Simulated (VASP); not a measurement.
# TiSe2 (P-3m1) in VASP: a series of runs

The runs below take TiSe2 through single point, with LDA.

The COD entry that gives the cell may itself be a prediction, so a difference from it is no test against experiment.

All numbers are computed with VASP 6.6.1; they aren't measurements. Logs are shortened: lines on timing, memory, paths and dates and some standing lists are left out, and cuts for length are marked.

## Step 1: Starting point

It takes space group P-3m1 (No. 164, trigonal). Conventional cell: a = 3.536 Å, b = 3.536 Å, c = 6.004 Å, α = 90.00°, β = 90.00°, γ = 120.00°. Around Se (site symmetry 3m) lie 3 Ti at 2.55 Å. Ti (site symmetry -3m) has 6 Se at 2.55 Å as nearest neighbours.

## Step 2: Single point, LDA, spin-orbit coupling, no magnetisation

File INCAR:

```
SYSTEM = TiSe2
  PREC = Accurate
  ENCUT = 460
  EDIFF = 1E-7
  ISMEAR = 0
  SIGMA = 0.02
  LREAL = .FALSE.
  LASPH = .TRUE.
  NELM = 100
  ALGO = Normal
  ISIF = 2
  LWAVE = .FALSE.
  LCHARG = .FALSE.
  LNONCOLLINEAR = .TRUE.
  MAGMOM = 0 0 0 0 0 0 0 0 0
  LORBIT = 11
  LSORBIT = .TRUE.
  GGA_COMPAT = .FALSE.
  LMAXMIX = 4
  GGA = CA
  NBANDS = 40
```

File KPOINTS:

```
regular mesh
0
G
  8 8 4
  0 0 0
```

File POSCAR:

```
TiSe2
1.0
    3.5360000000      0.0000000000      0.0000000000
   -1.7680000000      3.0622658278      0.0000000000
    0.0000000000      0.0000000000      6.0040000000
Se Ti
2 1
Direct
    0.6666666667      0.3333333333      0.7448000000
    0.3333333333      0.6666666667      0.2552000000
    0.0000000000      0.0000000000      0.0000000000
```

Potentials or basis: VASP PAW LDA potentials, release 64 (Se, Ti_sv).

Started as:

```console
cat potpaw_LDA.64/Se/POTCAR potpaw_LDA.64/Ti_sv/POTCAR > POTCAR
mpirun -np 1 vasp_ncl > vasp.out
```

OUTCAR:

```text
SYSTEM = TiSe2
   PREC = Accurate
   ENCUT = 460
   EDIFF = 1E-7
   ISMEAR = 0
   LREAL = .FALSE.
   LASPH = .TRUE.
   NELM = 100
   ISIF = 2
   LNONCOLLINEAR = .TRUE.
   LORBIT = 11
   LSORBIT = .TRUE.
   GGA = CA

 Found     35 irreducible k-points:

 Following reciprocal coordinates:
            Coordinates               Weight
  0.000000  0.000000  0.000000      1.000000
  0.125000 -0.000000  0.000000      6.000000
  0.250000 -0.000000  0.000000      6.000000
  0.375000 -0.000000  0.000000      6.000000
  0.500000 -0.000000  0.000000      3.000000
  0.125000  0.125000  0.000000      6.000000
   k-points           NKPTS =     35   k-points in BZ     NKDIM =     35   number of bands    NBANDS=     40
   number of dos      NEDOS =    301   number of ions     NIONS =      3
   total plane-waves  NPLWV =  32928
   dimension x,y,z NGX =    28 NGY =   28 NGZ =   42
   dimension x,y,z NGXF=    56 NGYF=   56 NGZF=   84
   ions per type =               2   1
   NGX,Y,Z   is equivalent  to a cutoff of  13.16, 13.16, 11.63 a.u.
   NGXF,Y,Z  is equivalent  to a cutoff of  26.33, 26.33, 23.26 a.u.
 SYSTEM =  TiSe2
   PREC   = accura    normal or accurate (medium, high low for compatibility)
   ISTART =      0    job   : 0-new  1-cont  2-samecut
   ICHARG =      2    charge: 1-file 2-atom 10-const
   ISPIN  =      1    spin polarized calculation?
   LNONCOLLINEAR =      T non collinear calculations
   LSORBIT =      T    spin-orbit coupling
   LASPH  =      T    aspherical Exc in radial PAW
   ENCUT  =  460.0 eV  33.81 Ry    5.81 a.u.   6.18  6.18 10.50*2*pi/ulx,y,z
   NELM   =    100;   NELMIN=  2; NELMDL= -5     # of ELM steps
   EDIFF  = 0.1E-06   stopping-criterion for ELM
   LREAL  =      F    real-space projection
   EDIFFG = 0.1E-05   stopping-criterion for IOM
   NSW    =      0    number of steps for IOM
   IBRION =     -1    ionic relax: 0-MD 1-quasi-New 2-CG
   NFREE  =      0    steps in history (QN), initial steepest desc. (CG)
   ISIF   =      2    stress and relaxation
   ISYM   =      2    0-nonsym 1-usesym 2-fastsym
   POTIM  = 0.5000    time-step for ionic-motion
   TEBEG  =    0.0;   TEEND  =   0.0 temperature during run
   PSTRESS=    0.0 pullay stress
   NELECT =      24.0000    total number of electrons
   NUPDOWN=      -1.0000    fix difference up-down
   EMIN   =  10.00;   EMAX   =-10.00  energy-range for DOS
   EFERMI =   0.00;   METHOD = LEGACY
   ISMEAR =     0;   SIGMA  =   0.02  broadening in eV -4-tet -1-fermi 0-gaus
   EFERMI_NEDOS =   21; number of points for ismear=-14 and -15
   IALGO  =     38    algorithm
   IMIX   =      4    mixing-type and parameters
     AMIX     =   0.40;   BMIX     =  1.00
     AMIX_MAG =   1.60;   BMIX_MAG =  1.00
  volume/ion in A,a.u.               =      21.67       146.24
  Fermi-wavevector in a.u.,A,eV,Ry     =   1.174393  2.219280 18.765127  1.379198
  Thomas-Fermi vector in A             =   2.310790
   LORBIT       =     11    0 simple, 1 ext, 2 COOP (PROOUT), +10 PAW based schemes
   GGA     = CA    functional components
   LHFCALC =     F    Hartree Fock is set to
   AEXX    =    0.0000 exact exchange contribution
   IVDW    =     0    specifies the selected vdW correction
   LEPSILON=     F    determine dielectric tensor
   LRPA    =     F    only Hartree local field effects (RPA)
 Gauss-broadening in eV      SIGMA  =   0.02
  energy-cutoff  :      460.00
  volume of cell :       65.01
 maximum number of plane-waves:      2944
 NGX is ok and might be reduce to    28
   NGX = 13   NGY = 13   NGZ = 21

 number of electron      23.9999999 magnetization      -0.0000000     -0.0000000     -0.0000000

 number of electron      23.9999999 magnetization      -0.0000000      0.0000000     -0.0000000

 number of electron      23.9999999 magnetization       0.0000000      0.0000000     -0.0000000

 number of electron      23.9999999 magnetization       0.0000000      0.0000000      0.0000000

 Free energy of the ion-electron system (eV)
  ---------------------------------------------------
  ext. energy  EPLUGINS =         0.00000000
  ---------------------------------------------------
  free energy    TOTEN  =       -20.32522466 eV

  energy without entropy =      -20.32469820  energy(sigma->0) =      -20.32496143

 E-fermi :   4.7234     XC(G=0): -10.2952

 val. band max:        4.7190954791   @ k =   0.3750  -0.0000   0.5000
 cond. band min:       4.7276204100   @ k =   0.5000  -0.0000   0.2500
 fundamental gap:      0.0085249309
 Fermi energy:         4.7233517870

 k-point     1 :       0.0000    0.0000    0.0000
  band No.  band energies     occupation
      1     -52.1287      1.00000
      2     -52.1287      1.00000
      3     -29.1767      1.00000
      4     -29.1767      1.00000
      5     -28.5256      1.00000
      6     -28.5256      1.00000
[... 28 lines left out ...]
     35      10.3172      0.00000
     36      10.3172      0.00000

 k-point     2 :       0.1250   -0.0000    0.0000
  band No.  band energies     occupation
      1     -52.1275      1.00000
      2     -52.1275      1.00000
      3     -29.1811      1.00000
      4     -29.1811      1.00000
      5     -28.5294      1.00000
      6     -28.5294      1.00000
[... 148 lines left out ...]
 k-point     6 :       0.1250    0.1250    0.0000
  band No.  band energies     occupation
      1     -52.1254      1.00000
      2     -52.1254      1.00000
      3     -29.1887      1.00000
      4     -29.1887      1.00000
      5     -28.5440      1.00000
      6     -28.5440      1.00000
[... 28 lines left out ...]
     35      12.3282      0.00000
     36      12.3282      0.00000

 [... further k-points ...]

 [bands above 36 left out]

------------------------ aborting loop because EDIFF is reached ----------------------------------------

  FORCE on cell =-STRESS in cart. coord.  units (eV):
  Direction    XX          YY          ZZ          XY          YZ          ZX
  --------------------------------------------------------------------------------------
  -------------------------------------------------------------------------------------
  Total       -2.0654183     -2.0654183     -1.6056131     -0.0000000     -0.0000000      0.0000000
  in kB      -50.9005839    -50.9005839    -39.5690524     -0.0000000     -0.0000000      0.0000000
  external PRESSURE =     -47.1234068 kB  Pullay stress =       0.0000000 kB

 VOLUME and BASIS-vectors are now :
 -----------------------------------------------------------------------------
  energy-cutoff  :      460.00
  volume of cell :       65.01
      direct lattice vectors                 reciprocal lattice vectors
     3.536000000  0.000000000  0.000000000     0.282805430  0.163277791  0.000000000
    -1.768000000  3.062265828  0.000000000     0.000000000  0.326555582  0.000000000
     0.000000000  0.000000000  6.004000000     0.000000000  0.000000000  0.166555630

 POSITION                                       TOTAL-FORCE (eV/Angst)
 -----------------------------------------------------------------------------------
      1.76800      1.02076      4.47178        -0.000000      0.000000      0.237413
     -0.00000      2.04151      1.53222         0.000000      0.000000     -0.237413
      0.00000      0.00000      0.00000         0.000000      0.000000      0.000000
 -----------------------------------------------------------------------------------
    total drift:                                0.000000     -0.000000     -0.000000

  FREE ENERGIE OF THE ION-ELECTRON SYSTEM (eV)
  ---------------------------------------------------
  free  energy   TOTEN  =       -20.3252246647 eV

  energy  without entropy=      -20.3246981975  energy(sigma->0) =      -20.32496143

 Spin-Orbit-Coupling matrix elements

 Ion:    1  E_soc:     -0.0447863
 l=   1
     0.0000000    -0.0076338    -0.0071344
    -0.0076338     0.0000000    -0.0076338
    -0.0071344    -0.0076338     0.0000000
 l=   2
     0.0000000    -0.0000001     0.0000000    -0.0000001     0.0000008
    -0.0000001     0.0000000     0.0000023     0.0000038    -0.0000001
     0.0000000     0.0000023     0.0000000     0.0000023     0.0000000
    -0.0000001     0.0000038     0.0000023     0.0000000    -0.0000001
     0.0000008    -0.0000001     0.0000000    -0.0000001     0.0000000
 l=   3
     0.0000000     0.0000000     0.0000000     0.0000000     0.0000000     0.0000000     0.0000000
     0.0000000     0.0000000     0.0000000     0.0000000     0.0000000     0.0000000     0.0000000
     0.0000000     0.0000000     0.0000000     0.0000000     0.0000000     0.0000000     0.0000000
     0.0000000     0.0000000     0.0000000     0.0000000     0.0000000     0.0000000     0.0000000
     0.0000000     0.0000000     0.0000000     0.0000000     0.0000000     0.0000000     0.0000000
     0.0000000     0.0000000     0.0000000     0.0000000     0.0000000     0.0000000     0.0000000
     0.0000000     0.0000000     0.0000000     0.0000000     0.0000000     0.0000000     0.0000000

 Ion:    2  E_soc:     -0.0447863
 l=   1
     0.0000000    -0.0076338    -0.0071344
    -0.0076338     0.0000000    -0.0076338
    -0.0071344    -0.0076338     0.0000000
 l=   2
     0.0000000    -0.0000001     0.0000000    -0.0000001     0.0000008
    -0.0000001     0.0000000     0.0000023     0.0000038    -0.0000001
     0.0000000     0.0000023     0.0000000     0.0000023     0.0000000
    -0.0000001     0.0000038     0.0000023     0.0000000    -0.0000001
     0.0000008    -0.0000001     0.0000000    -0.0000001     0.0000000
 l=   3
     0.0000000     0.0000000     0.0000000     0.0000000     0.0000000     0.0000000     0.0000000
     0.0000000     0.0000000     0.0000000     0.0000000     0.0000000     0.0000000     0.0000000
     0.0000000     0.0000000     0.0000000     0.0000000     0.0000000     0.0000000     0.0000000
     0.0000000     0.0000000     0.0000000     0.0000000     0.0000000     0.0000000     0.0000000
     0.0000000     0.0000000     0.0000000     0.0000000     0.0000000     0.0000000     0.0000000
     0.0000000     0.0000000     0.0000000     0.0000000     0.0000000     0.0000000     0.0000000
     0.0000000     0.0000000     0.0000000     0.0000000     0.0000000     0.0000000     0.0000000

 Ion:    3  E_soc:     -0.0127165
 l=   1
     0.0000000    -0.0018388    -0.0018180
    -0.0018388     0.0000000    -0.0018388
    -0.0018180    -0.0018388     0.0000000
 l=   2
     0.0000000    -0.0000792     0.0000000    -0.0000792    -0.0001391
    -0.0000792     0.0000000    -0.0001303    -0.0001460    -0.0000792
     0.0000000    -0.0001303     0.0000000    -0.0001303     0.0000000
    -0.0000792    -0.0001460    -0.0001303     0.0000000    -0.0000792
    -0.0001391    -0.0000792     0.0000000    -0.0000792     0.0000000
 l=   3
     0.0000000     0.0000000     0.0000000     0.0000000     0.0000000     0.0000000     0.0000000
     0.0000000     0.0000000     0.0000000     0.0000000     0.0000000     0.0000000     0.0000000
     0.0000000     0.0000000     0.0000000     0.0000000     0.0000000     0.0000000     0.0000000
     0.0000000     0.0000000     0.0000000     0.0000000     0.0000000     0.0000000     0.0000000
     0.0000000     0.0000000     0.0000000     0.0000000     0.0000000     0.0000000     0.0000000
     0.0000000     0.0000000     0.0000000     0.0000000     0.0000000     0.0000000     0.0000000
     0.0000000     0.0000000     0.0000000     0.0000000     0.0000000     0.0000000     0.0000000

 total charge

# of ion       s       p       d       tot
------------------------------------------
    1        1.476   2.344   0.035   3.855
    2        1.476   2.344   0.035   3.855
    3        2.182   6.159   1.864  10.205
--------------------------------------------------
tot          5.134  10.846   1.935  17.915

 magnetization (x)

# of ion       s       p       d       tot
------------------------------------------
    1        0.000   0.000  -0.000   0.000
    2       -0.000   0.000  -0.000   0.000
    3        0.000   0.000   0.000   0.000
--------------------------------------------------
tot         -0.000   0.000  -0.000   0.000

 magnetization (y)

# of ion       s       p       d       tot
------------------------------------------
    1        0.000   0.000  -0.000  -0.000
    2        0.000   0.000   0.000   0.000
    3        0.000   0.000  -0.000  -0.000
--------------------------------------------------
tot          0.000   0.000  -0.000  -0.000

 magnetization (z)

# of ion       s       p       d       tot
------------------------------------------
    1        0.000   0.000   0.000   0.000
    2        0.000   0.000   0.000   0.000
    3        0.000  -0.000  -0.000  -0.000
--------------------------------------------------
tot          0.000  -0.000  -0.000  -0.000
```

It took 2 min on 1 thread of Intel Xeon Platinum 8488C (Sapphire Rapids), shared host; peak memory 0.3 GiB.

The run converged, but some of its settings lie outside the range that counts as converged, so its numbers aren't taken as properties of the crystal.

What came out:

| Item | Value |
| --- | --- |
| Free energy | -20.3252 eV |
| Pressure | -4.7 GPa |
| Largest force | 0.237 eV/Å |
| Valence electrons inside the program's atomic spheres | Se 3.85; Ti 10.21 |

## Step 3: Single point, LDA, spin-orbit coupling, no magnetisation

Changes to INCAR since step 2:

```diff
@@ -2,3 +2,3 @@
   PREC = Accurate
-  ENCUT = 460
+  ENCUT = 520
   EDIFF = 1E-7
```

KPOINTS is that of step 2.

POSCAR is that of step 2.

Potentials or basis: VASP PAW LDA potentials, release 64 (Se, Ti_sv).

Started as:

```console
cat potpaw_LDA.64/Se/POTCAR potpaw_LDA.64/Ti_sv/POTCAR > POTCAR
mpirun -np 1 vasp_ncl > vasp.out
```

Wall time 2.2 min (1 thread of Intel Xeon Platinum 8488C (Sapphire Rapids), shared host); peak memory 0.34 GiB.

The run converged, but some of its settings lie outside the range that counts as converged, so its numbers aren't taken as properties of the crystal.

What came out:

```
Free energy                                           : -20.3257 eV
Pressure                                              : -4.7 GPa
Largest force                                         : 0.238 eV/Å
Valence electrons inside the program's atomic spheres : Se 3.85; Ti 10.21
```

## Step 4: Single point, LDA, spin-orbit coupling, no magnetisation

Changes to INCAR since step 3:

```diff
@@ -2,3 +2,3 @@
   PREC = Accurate
-  ENCUT = 520
+  ENCUT = 460
   EDIFF = 1E-7
```

File KPOINTS:

```
regular mesh
0
G
  9 9 5
  0 0 0
```

POSCAR is that of step 3.

Started as:

```console
cat potpaw_LDA.64/Se/POTCAR potpaw_LDA.64/Ti_sv/POTCAR > POTCAR
mpirun -np 1 vasp_ncl > vasp.out
```

Wall time 3.2 min (1 thread of Intel Xeon Platinum 8488C (Sapphire Rapids), shared host); peak memory 0.33 GiB.

These settings aren't checked as converged: the numbers below hold their error.

Results:

```
Free energy                                           : -20.3258 eV
Pressure                                              : -4.6 GPa
Largest force                                         : 0.243 eV/Å
Valence electrons inside the program's atomic spheres : Se 3.86; Ti 10.20
```
